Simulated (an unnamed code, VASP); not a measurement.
**AgBr: VASP beside the unnamed code**

POSCAR

```
AgBr
1.0
    0.0000000000      2.8921694793      2.8921694793
    2.8921694793      0.0000000000      2.8921694793
    2.8921694793      2.8921694793      0.0000000000
Ag Br
1 1
Direct
    0.0000000000      0.0000000000      0.0000000000
    0.5000000000      0.5000000000      0.5000000000
```

INCAR.step1

```
PREC = Accurate
ENCUT = 520
ISMEAR = -1
SIGMA = 0.02
LREAL = False
LASPH = True
NELM = 100
NBANDS = 16
GGA = PE
ALGO = Normal
EDIFF = 1E-4
LWAVE = True
LCHARG = False
```

The input INCAR.step2:

```
PREC = Accurate
ENCUT = 520
EDIFF = 1E-8
ISMEAR = -1
SIGMA = 0.02
LREAL = False
LASPH = True
NELM = 100
ALGO = Normal
ISIF = 2
LWAVE = False
LCHARG = False
METAGGA = R2SCAN
LMIXTAU = True
LEFG = True
NBANDS = 16
ISTART = 1
```

KPOINTS

```
regular mesh
0
Gamma
  4 4 4
```

Input for the unnamed code:

```yaml
crystal:
  lattice:
    - [0.0, 2.8921694793, 2.8921694793]
    - [2.8921694793, 0.0, 2.8921694793]
    - [2.8921694793, 2.8921694793, 0.0]
  atoms:
    - { symbol: Ag, position: [0.0, 0.0, 0.0] }
    - { symbol: Br, position: [0.5, 0.5, 0.5] }
kpoints:
  mp_grid: { grid: [4, 4, 4] }
scf:
  occupations: { method: fermi_dirac, width: 0.02 }
hamiltonian:
  xc: r2scan
  pseudopotentials: { kind: paw }
output:
  forces: true
  stress: true
  eigenvalues: true
  efg: { contact_densities: true }
```

Alike in both runs: task electric field gradients; functional r2SCAN; k mesh 4 × 4 × 4; occupations fermi-dirac, width 0.02 eV; no spin polarisation.

```csv
,VASP,unnamed code
version,VASP 6.6.1,unnamed code
potentials or method,"VASP PAW PBE potentials, release 64 (Ag, Br)","PAW with the unnamed code's default frozen-core files, scalar-relativistic"
plane-wave cutoff (eV),520,500
valence electrons in the cell,18,26
```

|  | VASP | unnamed code | unnamed code less VASP |
| --- | --- | --- | --- |
| gap on the k mesh at the Fermi level (eV) | 1.24 | 1.29 | +0.048 |
| pressure (GPa) | 0.2 | 0.2 | +0.03 |
| Vzz of the field gradient on the site that differs most (V/Å²) | 0.0 | 0.0 | 0.00 |

The functional is the same, so the differences come from potentials, cutoffs and numerics. The two sets of potentials don't hold the same shells in valence. The unnamed code warned: «gradients_without_spin_orbit».

Caveats: the k mesh is coarse (spacing up to 0.47 Å⁻¹), so the values aren't converged; the PAW data sets were made with another functional, which shifts forces and pressure a little (VASP). A k mesh can miss the band edges. r2SCAN opens gaps a little over a GGA but as a rule still falls short of measured ones.
